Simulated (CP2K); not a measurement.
Crystal: Te2W.

```
CELL_PARAMETERS angstrom
3.49600 0.00000 0.00000
0.00000 6.28200 0.00000
0.00000 0.00000 14.07000
ATOMIC_POSITIONS crystal
W 0.00000 0.90050 0.50000
W 0.50000 0.09950 0.00000
W 0.50000 0.54140 0.51490
W 0.00000 0.45860 0.01490
Te 0.50000 0.80020 0.36000
Te 0.00000 0.19980 0.86000
Te 0.00000 0.85170 0.11070
Te 0.50000 0.14830 0.61070
Te 0.50000 0.35590 0.15510
Te 0.00000 0.64410 0.65510
Te 0.00000 0.29410 0.40350
Te 0.50000 0.70590 0.90350
```

Base run:

| Quantity | Value |
| --- | --- |
| Program | CP2K 2026.2 |
| Functional | PBEsol |
| Potentials or basis | GTH_POTENTIALS W GTH-PBE-q14, Te GTH-PBE-q6; DZVP-MOLOPT-SR-GTH basis |
| Density cutoff | 6123 eV |
| k mesh | 6 × 4 × 2 |
| Occupations | fermi-dirac, width 0.05 eV |
| Spin | no spin polarisation |
| Hubbard terms | W d U = 4.0 eV |

Its results: band gap on the k mesh 0.14 eV, indirect (least direct gap 0.16 eV); largest force 0.570 eV/Å.

Task: The run is repeated on the same cell with these changes: hubbard terms from W d U = 4.0 eV to W d U = 2.0 eV. What comes out?

Result: Band gap on the k mesh 0.08 eV, indirect (least direct gap 0.09 eV); largest force 0.492 eV/Å.

Caveats: this program's U acts on Mulliken populations of all basis functions of the shell, so it isn't the U of plane-wave codes; energies scatter by some meV and the pressure isn't listed; the potentials were made for another functional, which shifts forces and pressure; spin-orbit coupling is left out, which moves the levels of the heavy elements; the basis of atomic orbitals isn't converged, which shifts pressures, moduli and gaps.

A k mesh can miss the band edges.

Run times: of two timed runs behind this (PBEsol+U single point; inputs of 12 atoms), the shorter took 2.1 min of wall time and the longer 2.2 min, on one thread of Arm Neoverse V1. Launch command: `OMP_NUM_THREADS=1 cp2k.psmp -i te2w_scf.inp -o te2w_scf.out`. The hosts were shared, so the times are rough.
